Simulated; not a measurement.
**TiRh (P4/mmm), clamped-ion strain scan**

Level of theory: DFT PBEsol, scalar-relativistic, plane waves, PAW. The runs took a 420 eV cutoff, a Γ-centred 16×16×14 mesh and Gaussian smearing (0.15 eV). No spin polarisation. Energies are free energies at this smearing, counted from the undisturbed cell; pressure is positive in compression.

The undisturbed cell (as given, not relaxed at this level; it stands at -6.7 GPa, and it needn't be the usual structure):

```yaml
crystal:
  lattice:
    - [2.98800, 0.00000, 0.00000]
    - [0.00000, 2.98800, 0.00000]
    - [0.00000, 0.00000, 3.35000]
  atoms:
    - { symbol: Ti, position: [0.50000, 0.50000, 0.50000] }
    - { symbol: Rh, position: [0.00000, 0.00000, 0.00000] }
```

The cell is strained by ε times the Voigt pattern (0, 0, 0, 0, 1, 0) (xx, yy, zz, yz, xz, xy; engineering shear) with fractional coordinates fixed. The cell is metallic on the mesh throughout.

```tsv
ε	ΔE (meV/atom)	stress summed along the pattern (GPa, tension positive)	pressure (GPa)
-0.1500	?	?	-3.4
-0.0750	?	-4.04	?
0.0000	0.0	0.00	-6.7
0.0187	0.8	0.96	-6.7
0.0375	3.2	1.93	-6.5
0.0562	7.2	2.95	-6.3
0.0937	20.7	5.23	-5.5
0.1125	30.5	6.52	-4.9
0.1312	42.7	7.91	-4.2
```

By symmetry 0.1500 repeats -0.1500, -0.1125 repeats 0.1125, 0.0750 repeats -0.0750, -0.0375 repeats 0.0375 in energy, with the opposite slope along the path.

Task: Give the withheld values.

Result: ΔE (meV/atom) at ε = -0.1500: 57.4; stress summed along the pattern (GPa, tension positive) at ε = -0.1500: -9.40; ΔE (meV/atom) at ε = -0.0750: 13.0; pressure (GPa) at ε = -0.0750: -5.9.

Time and hardware: 9 of the runs behind this (PBEsol single point; inputs of 2 atoms) needed 13 to 32 s of wall time each (median 24 s), on one thread of Arm Neoverse V1. Launch command: `dft run input.yaml --threads 1 --pin off --max-ram 2560MiB --backend cpu --events-out ev --progress --plain --runs-dir out`. The hosts were shared, so the times are rough. The program was a development build.
